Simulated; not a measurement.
# How much do the gradients of SiO2 depend on the method?

Cell: a COD entry whose atoms were relaxed with PBE, the cell held.

```cif
data_SiO2
_symmetry_space_group_name_H-M 'P3_121'
_symmetry_Int_Tables_number 152
_cell_length_a 4.7750
_cell_length_b 4.7750
_cell_length_c 5.3046
_cell_angle_alpha 90.000
_cell_angle_beta 90.000
_cell_angle_gamma 120.000
loop_
_atom_site_label
_atom_site_type_symbol
_atom_site_symmetry_multiplicity
_atom_site_Wyckoff_symbol
_atom_site_fract_x
_atom_site_fract_y
_atom_site_fract_z
Si Si 3 b 0.4551 0.0000 0.8333
O O 6 c 0.4031 0.2910 0.7335
```

One atom of each set is listed.

First run. All values are calculated (DFT, PBE, plane waves and PAW, scalar-relativistic, 420 eV cutoff, Γ-centred 7×7×6 k-points, Fermi–Dirac smearing 0.02 eV), not measured.

| site | V_zz (10²¹ V/m²) | η |
| --- | --- | --- |
| Si | -0.57 | 0.59 |
| O | 8.73 | 0.34 |

Second run. The same atoms and settings, except that the functional is LDA.

**Question.** Given the first result, estimate the second.

**Answer.** 

```
site   V_zz     η  change of V_zz
  Si  -0.56  0.55           +0.01
   O   8.47  0.34           -0.26
```

The largest change of V_zz is on O, from 8.73 to 8.47. In per cent, |V_zz| changes by -3 on Si, -3 on O (all sites that start above 0.5).

The cell is 7 % smaller than that of α-quartz at ambient conditions, so the entry probably stands for a crystal under pressure.
For the first run: At this cell the PBE pressure is 6 GPa, so with PBE the cell would grow if it were relaxed.
For the second run: The largest force is 0.4 eV/Å, so the atoms aren't at the calculated equilibrium and relaxing them would move these values.

Timing: of two timed runs behind this (inputs of 9 atoms), the shorter took 3 s of wall time and the longer 13 s, on 4 threads of Intel Xeon Platinum 8488C (Sapphire Rapids). Launch command: `dft run input.yaml --threads 4 --pin off --max-ram 8192MiB --backend cpu --events-out ev --progress --plain --runs-dir out`. The hosts were shared, and the program was a development build.
